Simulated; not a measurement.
(100) slab cut from the bulk of Si, 15 Å of vacuum:

```
Si
1.0
     3.84172    0.00000    0.00000
     0.00000    3.84172    0.00000
     0.00000    0.00000   25.86602
Si
9
Direct
  0.00000 0.00000 0.28996
  0.50000 0.00000 0.34247
  0.50000 0.50000 0.39498
  0.00000 0.50000 0.44749
  0.00000 0.00000 0.50000
  0.50000 0.00000 0.55251
  0.50000 0.50000 0.60502
  0.00000 0.50000 0.65753
  0.00000 0.00000 0.71004
```

The calculation used DFT PBEsol, scalar-relativistic, plane waves, PAW. Plane waves to 420 eV, a k mesh through Γ of 9×9×1 on the computed 9-atom cell and Gaussian smearing (0.05 eV); no spin polarisation. The cell repeats along c with a dipole correction in the vacuum.

This base run converges in 7 iterations with a largest force of 0.106 eV/Å and a work function of 5.39 eV on the top face.

One setting at a time is then changed, some of them on purpose to poor values; changes count from the base run, energies are extrapolated to zero smearing, γ keeps the base's bulk energy, atoms stay where they are, and risky runs are capped at 50 to 100 iterations.

Task: What does each change do? the slab thickened to 11 atoms (same faces, atoms at the bulk's places); occupations gaussian 1.5 eV; occupations fermi-dirac 0.025 eV; the slab thinned to 3 atoms (same faces, atoms at the bulk's places); occupations methfessel-paxton 0.2 eV; field of -0.3 V/Å along c; at most 2 SCF iterations; occupations gaussian 0.5 eV.

Result:
| change | outcome | SCF iterations | ΔE (meV/atom) | Δγ (J/m²) | Δφ top (eV) | largest force (eV/Å) | largest change of a force (eV/Å) |
| --- | --- | --- | --- | --- | --- | --- | --- |
| the slab thickened to 11 atoms (same faces, atoms at the bulk's places) | converged | 9 | -81.8 | +0.021 | +0.04 | 0.083 |  |
| occupations gaussian 1.5 eV | converged | 7 | -12.3 | -0.060 | -0.28 | 0.057 | 0.148 |
| occupations fermi-dirac 0.025 eV | converged | 7 | 0.0 | 0.000 | 0.00 | 0.109 | 0.003 |
| the slab thinned to 3 atoms (same faces, atoms at the bulk's places) | converged | 7 | +742.2 | -0.319 | -0.31 | 0.156 |  |
| occupations methfessel-paxton 0.2 eV | converged | 7 | +0.5 | +0.003 | +0.02 | 0.126 | 0.020 |
| field of -0.3 V/Å along c | converged | 9 | -5.5 |  |  | 0.116 | 0.017 |
| at most 2 SCF iterations | not converged | 2 |  |  |  |  |  |
| occupations gaussian 0.5 eV | converged | 7 | -2.3 | -0.011 | -0.03 | 0.064 | 0.042 |

Cost: 9 runs of about 2.3 core-minutes in all, on Intel Xeon 6975P-C (Granite Rapids) (shared hosts).